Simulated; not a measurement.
Runs of the program on MnIr. It takes space group P4/mmm (No. 123, tetragonal). The conventional cell has a = 2.726 Å, b = 2.726 Å, c = 3.643 Å, α = 90.00°, β = 90.00°, γ = 90.00°. Around Ir (site symmetry 4/mmm) lie 8 Mn at 2.65 Å and 4 Ir at 2.73 Å. Around Mn (site symmetry 4/mmm) lie 8 Ir at 2.65 Å and 4 Mn at 2.73 Å.

```tsv
spin	fixed moment (μB)	k mesh	gap on the mesh (eV)	pressure (GPa)	moment (μB)
off	-	10 × 10 × 7	none	-17.1	-
collinear, random start	-	10 × 10 × 7	none	-10.3	1.59
collinear, ferromagnetic start	3.4	8 × 8 × 6	-	(a)	3.40
collinear, ferromagnetic start	5.8	8 × 8 × 6	-	36.9	5.80
collinear, ferromagnetic start	6.9	8 × 8 × 6	-	59.3	6.90
```

Alike in all rows: task single point; level PBE; potentials or basis built-in PAW; cell as given; cutoff (eV) 420; smearing fermi-dirac 0.05 eV.

Task: Fill in the values left out.

Result: (a) 7.2.

Caveats: the total moment is fixed, so each spin has its own Fermi level (some runs); the thresholds are loose for stress (some runs); the pressure on the cell as given is tens of GPa (some runs); the starting moments weren't kept (some runs).

A k mesh can miss the band edges, and the runs leave out spin-orbit coupling on Ir.

A gap of «none» marks a metal or a gap under the smearing width.

Cost: 5 timed runs behind this (PBE single point; inputs of 2 atoms) took 1.1 to 4.1 s of wall time each (median 2.8 s), on 2 threads of Arm Neoverse V2. Launch command: `dft run input.yaml --threads 2 --pin off --max-ram 5632MiB --backend cpu --events-out ev --progress --plain --runs-dir out`. The hosts were shared, and the program was a development build.
